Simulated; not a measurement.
## KH: levels along high-symmetry lines

```xyz
2
Lattice="0.0000 2.8500 2.8500 2.8500 0.0000 2.8500 2.8500 2.8500 0.0000" Properties=species:S:1:pos:R:3 pbc="T T T"
K     0.0000    0.0000    0.0000
H     2.8500    2.8500    2.8500
```

Atom numbers follow the list: K1, H2.

The cell is COD entry 9008653, as deposited and not checked against the literature; nothing was relaxed.

Theory: DFT, PBE, all-electron LAPW, scalar-relativistic.

The runs use a Γ-centred 7×7×7 k mesh, Fermi–Dirac smearing of 0.02 eV, basis error target 0.25 meV/atom, no spin polarisation.

Points in fractions of the reciprocal vectors of this cell: Γ (0, 0, 0), X (0.5, 0, 0.5), U (0.625, 0.25, 0.625), K (0.375, 0.375, 0.75), L (0.5, 0.5, 0.5), W (0.5, 0.25, 0.75). The path joins them by straight lines in the order Γ–X–U–K–Γ–L–W–X; legs that retrace an earlier one aren't tabulated. Energies are in eV from the top of the valence band.

Metal or insulator at this level of theory?

An insulator or semiconductor: gap 3.43 eV, direct at L (0.5, 0.5, 0.5).

Tabulate bands 1 to 7, counted from the lowest band of the run, along the path.


```tsv
k (1/Å)	point	band 1	band 2	band 3	band 4	band 5	band 6	band 7
0.00	Γ	-29.05	-12.41	-12.41	-12.41	-1.89	7.68	7.68
0.16		-29.05	-12.42	-12.41	-12.41	-1.80	7.50	7.58
0.31		-29.04	-12.47	-12.43	-12.43	-1.54	6.82	7.06
0.47		-29.03	-12.53	-12.45	-12.45	-1.18	6.00	6.55
0.63		-29.03	-12.59	-12.47	-12.47	-0.83	5.44	6.10
0.79		-29.02	-12.64	-12.49	-12.49	-0.57	5.23	5.75
0.94		-29.01	-12.67	-12.51	-12.51	-0.44	5.29	5.53
1.10	X	-29.01	-12.68	-12.51	-12.51	-0.40	5.36	5.45
1.16		-29.01	-12.68	-12.51	-12.51	-0.40	5.36	5.45
1.21		-29.01	-12.68	-12.52	-12.51	-0.38	5.36	5.44
1.27		-29.01	-12.67	-12.53	-12.51	-0.35	5.35	5.41
1.33		-29.01	-12.67	-12.54	-12.50	-0.31	5.35	5.36
1.38		-29.01	-12.66	-12.55	-12.50	-0.27	5.28	5.34
1.44		-29.01	-12.65	-12.57	-12.49	-0.22	5.17	5.34
1.49	U	-29.01	-12.63	-12.58	-12.49	-0.17	5.03	5.34
1.59		-29.01	-12.63	-12.59	-12.49	-0.15	4.96	5.37
1.68		-29.01	-12.63	-12.58	-12.49	-0.13	4.90	5.43
1.78		-29.01	-12.63	-12.58	-12.50	-0.12	4.87	5.48
1.88		-29.01	-12.63	-12.58	-12.50	-0.12	4.87	5.48
1.97		-29.01	-12.63	-12.58	-12.49	-0.13	4.90	5.43
2.07		-29.01	-12.63	-12.59	-12.49	-0.15	4.96	5.37
2.17	K	-29.01	-12.63	-12.58	-12.49	-0.17	5.03	5.34
2.33		-29.01	-12.62	-12.59	-12.47	-0.10	4.65	5.41
2.50		-29.02	-12.64	-12.54	-12.45	-0.23	4.57	5.58
2.67		-29.02	-12.61	-12.50	-12.43	-0.59	4.95	5.89
2.84		-29.03	-12.56	-12.46	-12.42	-1.06	5.68	6.35
3.00		-29.04	-12.49	-12.43	-12.41	-1.49	6.60	6.91
3.17		-29.05	-12.43	-12.41	-12.41	-1.78	7.44	7.44
3.34	Γ	-29.05	-12.41	-12.41	-12.41	-1.89	7.68	7.68
3.47		-29.05	-12.42	-12.41	-12.41	-1.82	7.42	7.72
3.61		-29.04	-12.47	-12.41	-12.41	-1.61	6.69	7.76
3.75		-29.04	-12.53	-12.42	-12.42	-1.30	5.81	7.71
3.88		-29.03	-12.61	-12.43	-12.43	-0.91	4.94	7.51
4.02		-29.03	-12.67	-12.44	-12.44	-0.49	4.19	7.30
4.15		-29.02	-12.71	-12.44	-12.44	-0.14	3.64	7.16
4.29	L	-29.02	-12.73	-12.44	-12.44	0.00	3.43	7.11
4.40		-29.02	-12.72	-12.45	-12.44	-0.01	3.50	6.92
4.51		-29.02	-12.71	-12.47	-12.45	-0.02	3.68	6.54
4.62		-29.02	-12.69	-12.50	-12.46	-0.05	3.97	6.13
4.74		-29.01	-12.66	-12.54	-12.48	-0.08	4.34	5.79
4.85		-29.01	-12.63	-12.57	-12.49	-0.11	4.76	5.53
4.96		-29.01	-12.61	-12.59	-12.51	-0.13	5.14	5.38
5.07	W	-29.01	-12.60	-12.60	-12.52	-0.14	5.32	5.32
5.15		-29.01	-12.62	-12.58	-12.52	-0.15	5.32	5.34
5.23		-29.01	-12.64	-12.56	-12.52	-0.19	5.32	5.35
5.31		-29.01	-12.65	-12.54	-12.52	-0.24	5.33	5.38
5.39		-29.01	-12.66	-12.53	-12.51	-0.30	5.34	5.41
5.46		-29.01	-12.68	-12.52	-12.51	-0.36	5.35	5.43
5.54		-29.01	-12.68	-12.51	-12.51	-0.39	5.36	5.45
5.62	X	-29.01	-12.68	-12.51	-12.51	-0.40	5.36	5.45
```

Kohn–Sham gaps of semilocal functionals usually fall short of measured ones.

Time and hardware: the run behind this (2 atoms in its input) took 2.3 s of wall time on one thread of Intel Xeon 6975P-C (Granite Rapids), with a peak memory of 0.26 GiB. The command was `dft run input.yaml --threads 1 --pin off --max-ram 2048MiB --backend cpu --events-out ev --progress --plain --runs-dir out`. The host was shared, and the program was a development build.
